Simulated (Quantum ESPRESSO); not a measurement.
Crystal: BaFeO3.

```xyz
5
Lattice="4.0200 0.0000 0.0000 0.0000 4.0200 0.0000 0.0000 0.0000 4.0200" Properties=species:S:1:pos:R:3 pbc="T T T"
Ba    0.0000    0.0000    0.0000
Fe    2.0100    2.0100    2.0100
O     2.0100    0.0000    2.0100
O     0.0000    2.0100    2.0100
O     2.0100    2.0100    0.0000
```

Base run:

```yaml
Program: Quantum ESPRESSO 7.5
Functional: PBEsol
Potentials_or_basis: GBRV 1.5 PBEsol
Cutoff: 762 eV
Density_cutoff: 6095 eV
k_mesh: 5 × 5 × 5
Occupations: fermi-dirac, width 0.05 eV
Spin: no spin polarisation
```

Its results: band gap on the k mesh none (metal or under the smearing width); pressure -17.1 GPa.

Q: The run is repeated on the same cell with these changes: spin from no spin polarisation to collinear spin, ferromagnetic start. What comes out?

A: Band gap on the k mesh none (metal or under the smearing width); pressure -11.6 GPa; net moment 3.76 μB per cell; site moments Ba +0.01; Fe +2.97; O +0.16 μB.

Caveats: semilocal functionals often make such compounds metallic where correlation or magnetic order opens a gap, which also shifts bond lengths; a cell with one magnetic atom can't hold antiferromagnetic order, which such compounds often take (some runs).

Timing: of two timed runs behind this (PBEsol single point; inputs of 5 atoms), the shorter took 21 s of wall time and the longer 46 s, on 2 MPI ranks of Arm Neoverse V2. The hosts were shared with other jobs.
